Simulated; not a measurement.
# Al₅W: pressure against volume

Al₅W, P6_322, a = 4.911 Å, c = 8.882 Å. The structure is a Materials Project entry; whether it is the stable form wasn't checked. The program: PBE, PAW, 420 eV, Γ-centred 9×9×4 mesh on 12 atoms, Gaussian smearing 0.10 eV; no spin polarisation. Shape and atoms are relaxed at each volume; pressure is positive in compression.

```tsv
V (Å³/atom)	P (GPa)
13.606	21.08
14.070	14.51
14.534	8.91
14.998	4.12
15.462	0.02
15.926	-3.47
16.390	-6.45
17.008	?
```

Take V0 = 15.462 Å³/atom, count pressures from its P0 = 0.02 GPa, fit the third-order Birch–Murnaghan form to the other rows, and predict the missing pressure.

With the Eulerian strain f = ½[(V0/V)^(2/3) − 1] and y = (P − P0)/[3f(1 + 2f)^(5/2)], the form is the line y = B0 + 1.5 B0 (B0′ − 4) f. Rows (f, y): 0.04449, 127.5; 0.03246, 127.1; 0.02106, 126.9; 0.01026, 126.6; -0.00976, 125.2; -0.01906, 124.7. Means f = 0.01324, y = 126.33; Σ(Δf)² = 0.002988, ΣΔfΔy = 0.1337; the slope is their ratio. y = 125.7 + 44.73 f GPa, so B0 = 125.7 GPa and B0′ = 4 + 2 × (44.73)/(3 × 125.7) = 4.24. At V = 17.008, f = -0.03078, y = 124.32 and P = -9.77 GPa. The run gave -9.74 GPa, so the fit is 0.03 GPa too low, within twice the rms miss on the fitted rows (0.02 GPa). The form still works here, 22 % of the fitted range beyond its end.

Spin–orbit coupling is left out, which can shift energies with elements as heavy as these.

Cost: 8 runs of about 9.5 core-minutes in all, on Intel Xeon 6975P-C (Granite Rapids) (shared hosts).